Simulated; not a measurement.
A first try at a relaxation of the ions of ThSb, space group Fm-3m, using the program's Python interface.

At the Python prompt:
```pycon
>>> import dft as az
>>> from ase import Atoms
>>> from ase.data import atomic_numbers
>>> from ase.io import write
>>> import numpy as np
>>> import spglib
>>> CUTOFF = 510
>>> K_DENSITY = 2.6
>>> SMEARING = 'Marzari-Vanderbilt'
>>> WIDTH_EV = 0.1
>>> CHARGE = 0.5
>>> MAX_ITERATIONS = 55
>>> FORCE_TOL = 0.05
>>> vectors = np.array([
...     [0.0, 3.159, 3.159],
...     [3.159, 0.0, 3.159],
...     [3.159, 3.159, 0.0],
... ])
>>> xtal = (
...     az.Lattice.of(vectors)
...     .atom('Th', [0.0, 0.0, 0.0])
...     .atom('Sb', [0.5, 0.5, 0.5])
... )
>>> # a displaced start
>>> job = (
...     xtal.move(1, to=[0.492086, 0.523742, 0.492086]).calculation()
...     .functional(az.Functional.PBESOL)
...     .basis(CUTOFF)
...     .kpoints(density=K_DENSITY)
...     .occupations(SMEARING, width=WIDTH_EV)
...     .charge(CHARGE)
...     .scf(max_iterations=MAX_ITERATIONS)
...     .relax(force_tolerance=FORCE_TOL, max_steps=30)
... )
>>> steps = []
>>> def collect(event):
...     if event['event'] == 'relax_step':
...         steps.append(event['data'])
...
>>> res = job.session().plan().execute(on_event=collect)
>>> data = res.report
>>> data['n_kpoints'], data['n_symmetry_ops'], data['n_pw']
(19, 6, 1639)
>>> [(site.symbol, site.position_frac.round(4).tolist()) for site in res.lattice.sites]
[(<Element.TH: 'Th'>, [-0.004, 0.0119, -0.004]), (<Element.SB: 'Sb'>, [0.4961, 0.5118, 0.4961])]
>>> data['converged'], data['free_energy_ev']
(True, -19472.360487059137)
>>> print('step   energy (eV)     max comp. (eV/A)  SCF')
step   energy (eV)     max comp. (eV/A)  SCF
>>> for s in steps:
...     print(f'{s["step"]:4d} {s["lagrangian_ev"]:15.5f} {s["allowed_force_max_ev_ang"]:12.4f} {s["n_scf"]:5d}')
...
   1    -19472.33372       0.3557     6
   2    -19472.30935       0.4901     5
   3    -19472.36049       0.0010     7
>>> first, last = steps[0], steps[-1]
>>> symbols = [site.symbol for site in res.lattice.sites]
>>> print(f'energy gained {first["lagrangian_ev"] - last["lagrangian_ev"]:.4f} eV in {len(steps) - 1} steps')
energy gained 0.0268 eV in 2 steps
>>> relaxed = Atoms(symbols, positions=[site.position_ang for site in res.lattice.sites], cell=res.lattice.cell_ang, pbc=True)
>>> write('relaxed.vasp', relaxed, format='vasp')
>>> fractions = [site.position_frac for site in res.lattice.sites]
>>> numbers = [atomic_numbers[s] for s in symbols]
>>> for tolerance in (1e-3, 1e-2, 1e-1):
...     print(f'space group at {tolerance} A:', spglib.get_spacegroup((res.lattice.cell_ang, fractions, numbers), symprec=tolerance))
...
space group at 0.001 A: Fm-3m (225)
space group at 0.01 A: Fm-3m (225)
space group at 0.1 A: Fm-3m (225)
>>> n_atoms = len(data['lattice']['sites'])
>>> print('F =', round(data['free_energy_ev'], 4), 'eV for', n_atoms, 'atoms')
F = -19472.3605 eV for 2 atoms
>>> print('E(sigma -> 0) =', round(data['energy_sigma0_ev'], 4), 'eV, TS =', round(data['entropy_ts_ev'], 5), 'eV')
E(sigma -> 0) = -19472.3588 eV, TS = 0.00521 eV
>>> print('closed by', data['closed_by'], 'after', data['n_iterations'], 'iterations')
closed by deck_thresholds after 7 iterations
```

No error stopped it. What is wrong with the input all the same?

The fault: the net charge is wrong for this system. The correction:

```diff
--- before
+++ after
@@
 WIDTH_EV = 0.1
-CHARGE = 0.5
 MAX_ITERATIONS = 55
@@
     .occupations(SMEARING, width=WIDTH_EV)
-    .charge(CHARGE)
     .scf(max_iterations=MAX_ITERATIONS)
```

At the Python prompt:
```pycon
[earlier lines as before]
>>> MAX_ITERATIONS = 55
>>> FORCE_TOL = 0.05
>>> vectors = np.array([
...     [0.0, 3.159, 3.159],
...     [3.159, 0.0, 3.159],
...     [3.159, 3.159, 0.0],
... ])
>>> xtal = (
...     az.Lattice.of(vectors)
...     .atom('Th', [0.0, 0.0, 0.0])
...     .atom('Sb', [0.5, 0.5, 0.5])
... )
>>> # a displaced start
>>> job = (
...     xtal.move(1, to=[0.492086, 0.523742, 0.492086]).calculation()
...     .functional(az.Functional.PBESOL)
...     .basis(CUTOFF)
...     .kpoints(density=K_DENSITY)
...     .occupations(SMEARING, width=WIDTH_EV)
...     .scf(max_iterations=MAX_ITERATIONS)
...     .relax(force_tolerance=FORCE_TOL, max_steps=30)
... )
>>> steps = []
>>> def collect(event):
...     if event['event'] == 'relax_step':
...         steps.append(event['data'])
...
>>> res = job.session().plan().execute(on_event=collect)
>>> data = res.report
>>> data['n_kpoints'], data['n_symmetry_ops'], data['n_pw']
(19, 6, 1639)
>>> [(site.symbol, site.position_frac.round(4).tolist()) for site in res.lattice.sites]
[(<Element.TH: 'Th'>, [-0.004, 0.0119, -0.004]), (<Element.SB: 'Sb'>, [0.4961, 0.5118, 0.4961])]
>>> data['converged'], data['free_energy_ev']
(True, -19466.03888799943)
>>> print('step   energy (eV)     max comp. (eV/A)  SCF')
step   energy (eV)     max comp. (eV/A)  SCF
>>> for s in steps:
...     print(f'{s["step"]:4d} {s["lagrangian_ev"]:15.5f} {s["allowed_force_max_ev_ang"]:12.4f} {s["n_scf"]:5d}')
...
   1    -19466.01098       0.3706     5
   2    -19465.97771       0.5453     5
   3    -19466.03889       0.0007     6
>>> first, last = steps[0], steps[-1]
>>> symbols = [site.symbol for site in res.lattice.sites]
>>> print(f'energy gained {first["lagrangian_ev"] - last["lagrangian_ev"]:.4f} eV in {len(steps) - 1} steps')
energy gained 0.0279 eV in 2 steps
>>> relaxed = Atoms(symbols, positions=[site.position_ang for site in res.lattice.sites], cell=res.lattice.cell_ang, pbc=True)
>>> write('relaxed.vasp', relaxed, format='vasp')
>>> fractions = [site.position_frac for site in res.lattice.sites]
>>> numbers = [atomic_numbers[s] for s in symbols]
>>> for tolerance in (1e-3, 1e-2, 1e-1):
...     print(f'space group at {tolerance} A:', spglib.get_spacegroup((res.lattice.cell_ang, fractions, numbers), symprec=tolerance))
...
space group at 0.001 A: Fm-3m (225)
space group at 0.01 A: Fm-3m (225)
space group at 0.1 A: Fm-3m (225)
>>> n_atoms = len(data['lattice']['sites'])
>>> print('F =', round(data['free_energy_ev'], 4), 'eV for', n_atoms, 'atoms')
F = -19466.0389 eV for 2 atoms
>>> print('E(sigma -> 0) =', round(data['energy_sigma0_ev'], 4), 'eV, TS =', round(data['entropy_ts_ev'], 5), 'eV')
E(sigma -> 0) = -19466.0379 eV, TS = 0.00302 eV
>>> print('closed by', data['closed_by'], 'after', data['n_iterations'], 'iterations')
closed by deck_thresholds after 6 iterations
```

It writes `relaxed.vasp`:
```text
Th Sb
 1.0000000000000000
     0.0000000000000000    3.1589999999999998    3.1589999999999998
     3.1589999999999998    0.0000000000000000    3.1589999999999998
     3.1589999999999998    3.1589999999999998    0.0000000000000000
 Th  Sb
   1   1
Cartesian
  0.0250475693480779 -0.0250475693480779  0.0250475693480779
  3.1839530826519220  3.1340469173480776  3.1839530826519220
```

Notes:
- Total energies depend on the potentials; only differences at equal settings carry meaning. A total without «per atom» is that of the cell as typed.
- The mesh is modest for a metal, so energies can be off by several to tens of meV an atom and pressures by half a GPa or more; differences at equal mesh fare better.
- Energies along a relaxation are free energies. A last row that repeats the one before re-solves the same geometry more tightly.
- Spin-orbit coupling, which matters for elements this heavy, is left out.
- The structure is a deposited one; some such entries were measured under pressure or heat, so a shift against it needn't be the functional's error alone.
- Wall time of the script: 9.3 s on 1 thread of Intel(R) Xeon(R) Platinum 8259CL CPU @ 2.50GHz (Skylake/Cascade Lake), with other jobs on the host, peak memory 0.53 GiB.
